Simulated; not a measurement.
Input and command of a calculation (plane waves; scalar-relativistic PAW potentials unless the input names others):

```yaml
crystal:
  lattice:
    - [3.4651302196, 0.0, 0.0]
    - [-1.7325651098, 3.0008907976, 0.0]
    - [0.0, 0.0, 30.6991295533]
  atoms:
    - { symbol: Tl, position: [0.6666666667, 0.3333333333, 0.2768808147] }
    - { symbol: Tl, position: [0.3333333333, 0.6666666667, 0.3670531218] }
    - { symbol: Tl, position: [0.6666666667, 0.3333333333, 0.4549138464] }
    - { symbol: Tl, position: [0.3333333333, 0.6666666667, 0.5469896664] }
    - { symbol: Tl, position: [0.0, 0.0, 0.6365059834] }
    - { symbol: Tl, position: [0.3333333333, 0.6666666667, 0.7265921109] }
basis:
  ecutwfc: 420
kpoints:
  mp_grid: { grid: [9, 9, 1] }
hamiltonian:
  xc: pbesol
scf:
  occupations: { method: gaussian, width: 0.1 }
  max_iter: 1
output:
  forces: true
  eigenvalues: true
efield:
  axis: 3
  dipole_correction: true
  ramp_width: 0.04
```

```bash
dft run input.yaml --threads 1 --pin off --max-ram 3072MiB --backend cpu --events-out ev --progress --plain --runs-dir out
```

Abridged log:
```
Basis set: ecut = 420 eV, 6217 PW (Γ), exchange–correlation on 48×48×432 points (8 copies of the dense FFT grid, shifted against one another)
Bands: 47, of which v1, the nominal top of the filled ones, is band 39 counted from 1 (38 counted from 0)
Symmetry: 6 space group operations
k-points: 12 of 81 (time reversal used)
SCF iter   1: F=—  HF=-67773.560297 eV  |F-HF|=—  |Δ(HF+E_count)|=         —  Δρ=2.13e-3  dr2=3.45e-2  ethr=1.77e-3  p= 0.000 e·Å  D=-1.55e-4 V/Å  ΔV_dip=0.00 eV  dr2_dipole=2.81e-3  V_vac-E_F(+/−)=3.77/3.76 eV  ⟨swp⟩=6.5  Hψ=5874  notcnv=0
efield: sawtooth ramp at fractional position 0.9817 (placed from the atoms, in the widest stretch of the axis that holds none; the zero of the levels goes with the place), width 0.0400; the density the first Hamiltonian is built on has a dipole p =  0.000 e·Å; the dipole correction subtracts the counter field D = -1.55e-4 V/Å, which shifts the + side's vacuum level by +0.00 eV against the − side's; the planar-averaged density in the ramp window peaks in size at 4.0e-6 e/Å³
```

Q: Find the fault.

A: The fault is too few SCF iterations (scf.max_iter: not typed → 1, the first being the value of the sound run). Setting it back cures it. The log, from which this was withheld above, says: «Error: did not converge after 1 iterations: dr2 = 3.45e-2 (threshold 1.00e-7), under the density mixer `msr1`, which `scf.mixing.algorithm: auto` chose by the deck's other keys (type `scf.mixing.algorithm: msr1` to keep it); raise `scf.max_iter`, which need not help a stalled SCF, or adjust the mixing (`scf.mixing`) or, under a smearing, its width (`scf.occupations.width` …» The run stopped without converging. A reference run on usual settings, whose relaxation ended at this geometry, converged, and the end of its own relaxation has largest force 0.028 eV/Å, no gap on the mesh.

Timing: 3 timed runs behind this (inputs of 3 to 6 atoms; 1 unconverged or failed) lasted 5 s to 2.2 min of wall time each, on one thread of Arm Neoverse V2 (where recorded). Of these: PBEsol relaxation (6 atoms), 44 s; PBEsol cell relaxation (3 atoms), 2.2 min. Each time covers all that its run computed. Some hosts were shared, so the times are rough. The program was a development build.
